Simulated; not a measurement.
**Structure search for MnF₂**

Method: DFT PBE, scalar-relativistic, plane waves, PAW. Settings: cutoff 420 eV, Γ-centred meshes spaced at most about 0.3 Å⁻¹ (2π included), Gaussian smearing. Spin is collinear.

Formation energies are uncorrected and refer to the elements' standard structures at the same level (F₂ as a molecule).

All energies are static (0 K, no zero-point motion). Larger cells and other orderings weren't all tried, so the list isn't exhaustive. Weakly bound directions are ill-defined at this level, which has no dispersion term (P-3m1), and this can change margins and order among such cells. Kohn–Sham gaps at this level usually fall short of measured ones. No Hubbard U is applied to the 3d shell of Mn. Another magnetic order may lie lower.

Invented guesses and database cells were relaxed alike, and ends that match in structure, energy and magnetic state were merged. ΔE counts from the first row. Coordination counts F atoms around Mn (those within 1.25 times the shortest such distance or 1.15 times the sum of covalent radii; a plus sign parts nearer from farther groups; the shortest distance is added where it is long for a bond). The ends were matched against large subsets of the Crystallography Open Database and the Materials Project, so a missing match doesn't prove that a structure is unreported.

```csv
#,reached from,type and space group,atoms,Å³/atom,coordination,ΔE (meV/atom),gap on mesh (eV),moments,in databases
1,a Materials Project cell,"rutile, P4_2/mnm (No. 136)",6,13.5,Mn 6,0,2.24,"opposed, 4.2 μB","Materials Project, matches COD"
2,BaF2 type (Fm-3m),"fluorite, Fm-3m (No. 225)",3,12.0,Mn 8,78,1.92,"parallel, 4.4 μB",no match
3,random cell,"cadmium iodide, P-3m1 (No. 164)",3,16.3,Mn 6,92,1.87,"parallel, 4.2 μB",no match
4,"4-connected net, bridging atoms on its edges","beta-cristobalite, Fd-3m (No. 227)",6,32.1,Mn 4,104,2.85,"opposed, 3.9 μB",no match
5,random cell,P4/mmm (No. 123),3,13.8,Mn 2+4,151,0.39,"parallel, 4.0 μB",no match
6,TiB2 type (P6/mmm),P6/mmm (No. 191),3,11.3,Mn 12 from 2.6 Å,1033,0.55,"parallel, 4.5 μB",no match
```

The lowest: Space group P4_2/mnm (No. 136), tetragonal, a = 4.935 Å, c = 3.321 Å. Mn has 6 F at 2.12–2.15 Å; around F lie 3 Mn at 2.12–2.15 Å. Its energy over the elements is −2.333 eV/atom. It is a structure that the Crystallography Open Database (COD) lists.

```yaml
crystal:
  lattice:
    - [3.48930, -3.48930, 0.00000]
    - [3.48930, 3.48930, 0.00000]
    - [0.00000, 0.00000, 3.32143]
  atoms:
    - { symbol: Mn, position: [0.50000, 0.50000, 0.50000] }
    - { symbol: Mn, position: [0.00000, 0.00000, 0.00000] }
    - { symbol: F, position: [0.30348, 0.69652, 0.00000] }
    - { symbol: F, position: [0.80348, 0.80348, 0.50000] }
    - { symbol: F, position: [0.69652, 0.30348, 0.00000] }
    - { symbol: F, position: [0.19652, 0.19652, 0.50000] }
```

The second: Space group Fm-3m (No. 225), cubic, a = 5.236 Å. Mn has 8 F at 2.27 Å; F is surrounded by 4 Mn at 2.27 Å and 6 F at 2.62 Å. Counting F atoms around Mn, the first has Mn 6 and the second has Mn 8. Cells relaxed within their symmetry can be saddle points. Some structure types and database cells were kept out of the candidates from the start, so a known form may be missing.
